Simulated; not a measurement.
# Point defect: H interstitial in Ta₂O₅

Computed with DFT PBEsol, scalar-relativistic, plane waves, PAW. Run with 420 eV cutoff, 2×2×2 k-mesh, Gaussian smearing of 0.01 eV, collinear spin.

Host crystal, relaxed:

```
Ta O
1.0
     3.83938    0.00000   -0.02739
     0.00000    3.85982    0.00000
    -1.86453    0.00000    6.51732
Ta O
2 5
Direct
  0.64637 0.00000 0.79215
  0.35363 0.00000 0.20785
  0.65055 0.50000 0.79907
  0.34945 0.50000 0.20093
  0.18550 0.00000 0.87029
  0.81450 0.00000 0.12971
  0.50000 0.00000 0.50000
```

Supercell of 28 atoms, rows in host cell vectors: 2 0 0; 0 2 0; 0 -1 1. Atoms relax at the host's cell, keeping the symmetry that the supercell leaves at the site. The cell is small, so energies carry finite-size errors of tenths of an eV. The host's Kohn–Sham gap is 2.16 eV. Atoms are taken from and returned to the elements' standard states.

Spin-orbit coupling is left out, which matters for the bands and energies of heavy elements.

Defect: H interstitial at (0.000, 0.500, 0.500) of the host cell.

Problem. What is the formation energy of the neutral defect?

Solution. 2.31 eV.

Problem. Does the neutral defect carry a moment, and how do its surroundings relax?

Solution. It changes the cell's moment by 1.00 μB. The nearest neighbours before are 4 O at 2.72 Å, 2 O at 2.73 Å, 2 O at 2.74 Å; after relaxation the atoms near the site are 4 O at 2.75 Å, 4 O at 2.76 Å; the largest move is 0.04 Å.

Cost: 2 runs of about 6.1 core-minutes in all, on Arm Neoverse V1 (shared hosts).